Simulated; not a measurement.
**Zr2H2Pd under changes of volume**

One of the cells (13.067 Å³/atom); the others are scaled copies at fixed shape and fractional positions:

```
Pd Zr H
1.0
    -1.59472    1.59472    6.42269
     1.59472   -1.59472    6.42269
     1.59472    1.59472   -6.42269
Pd Zr H
1 2 2
Direct
  0.00000 0.00000 0.00000
  0.35664 0.35664 0.00000
  0.64336 0.64336 0.00000
  0.25000 0.75000 0.50000
  0.75000 0.25000 0.50000
```

The cell comes from a database or a generator and needn't be the stable form of this composition.

```yaml
Program: an electronic-structure code
Functional: PBE
Potentials_or_basis: built-in PAW
Cutoff: "420 eV (not typed: the program's choice for these potentials)"
k_mesh: 12 × 12 × 12
Occupations: fermi-dirac, width 0.05 eV
Spin: no spin polarisation
```

| volume (Å³/atom) | energy over the lowest point (meV/atom) | pressure (GPa) | largest force (eV/Å) |
| --- | --- | --- | --- |
| 12.283 | 17.81 | 8.5 | 0.136 |
| 12.544 | 6.77 | 5.1 | 0.110 |
| 12.806 | ? | ? | ? |
| 13.067 | 0.00 | -0.7 | 0.072 |
| 13.328 | 3.30 | -3.2 | 0.058 |
| 13.590 | 10.47 | -5.5 | 0.047 |
| 13.851 | 21.14 | -7.5 | 0.038 |

**Question.** What does the run at 12.806 Å³/atom give?

**Answer.** Energy over the lowest point 1.00 meV/atom; pressure 2.1 GPa; largest force 0.089 eV/Å.

Worked out: A Birch-Murnaghan fit of order 3 (a polynomial in V^(-2/3)) to the other rows has its minimum at 12.99 Å³/atom with B0 = V·E''(V) = 135 GPa and B' = 4.1 at fixed shape and positions, which overstates the stiffness. It gives 1.00 meV/atom at 12.806 Å³/atom, against the run's 1.00, and -dE/dV = 2.0 GPa, against 2.1.

Energies are extrapolated to zero smearing.

Timing: 7 timed runs behind this (PBE single point; inputs of 5 atoms) needed 7.7 to 12 s of wall time each (median 8 s), on 2 threads of Arm Neoverse V1. Launch command: `dft run input.yaml --threads 2 --pin off --max-ram 5120MiB --backend cpu --events-out ev --progress --plain --runs-dir out`. The hosts were shared, and the program was a development build.
